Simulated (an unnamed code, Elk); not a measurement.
## YTl: Kohn–Sham core eigenvalues

```
CELL_PARAMETERS angstrom
3.77760 0.00000 0.00000
0.00000 3.77760 0.00000
0.00000 0.00000 3.77760
ATOMIC_POSITIONS crystal
Y 0.50000 0.50000 0.50000
Tl 0.00000 0.00000 0.00000
```

Atoms are numbered in the order listed.

Structure from Materials Project entry mp-11575 (possibly hypothetical), not relaxed further.

All numbers below come from Elk 11.2.3 with local patches, DFT, PBE, all-electron APW+lo, Dirac cores, scalar-relativistic bands.

Numerical set-up: a Γ-centred 9×9×9 k mesh, Fermi–Dirac smearing of 0.0816 eV, R·Kmax = 8 on the mean sphere radius, lmax = 10, no spin polarisation; the unnamed code's LAPW agrees with Elk's plain run of this crystal in finding no gap (where the two part, Elk's levels and gaps are left out).

Levels are Kohn–Sham eigenvalues in eV below the Fermi level. Cores are solved by the Dirac equation on point nuclei, without Breit or QED terms; the bands are scalar-relativistic. These are initial-state values: measured binding energies are usually larger (except deep s levels of the heaviest atoms), while splittings and shifts carry over better.

Y1 (sphere radius 2.60 bohr, 36.76 e inside): 1s 16855.6, 2s 2305.3, 2p1/2 2103.8, 2p3/2 2027.1, 3s 363.88, 3p1/2 289.80, 3p3/2 277.80, 3d3/2 147.49, 3d5/2 145.34
Tl2 (sphere radius 2.80 bohr, 79.83 e inside): 1s 85488.3, 2s 15205.2, 2p1/2 14592.9, 2p3/2 12526.8, 3s 3626.3, 3p1/2 3350.7, 3p3/2 2891.4, 3d3/2 2437.9, 3d5/2 2339.8, 4s 806.56, 4p1/2 687.93, 4p3/2 576.25, 4d3/2 382.98, 4d5/2 362.15, 4f5/2 112.67, 4f7/2 108.07, 5s 126.80

Problem. What are the spin–orbit splittings of the core shells of Y1?

Solution. 2p 76.7 eV, 3p 12.0 eV, 3d 2.2 eV.

Shifts from these values (positive: deeper below the Fermi level) under changes of the run:

```csv
change,Y1 1s (eV),Y1 3d5/2 (eV),Tl2 1s (eV),Tl2 5s (eV)
functional PBEsol,-11.45,-0.05,-29.55,0.00
functional AM05,-23.48,+0.02,-63.33,+0.05
volume scaled by 0.97,-0.13,-0.13,+0.04,+0.04
```

Wall times with 2 atoms in the input: unnamed code, 31 s, on one thread of Arm Neoverse N1 (where recorded). The times give a sense of scale. Some hosts were shared, so the times are rough. The unnamed code was a development build.
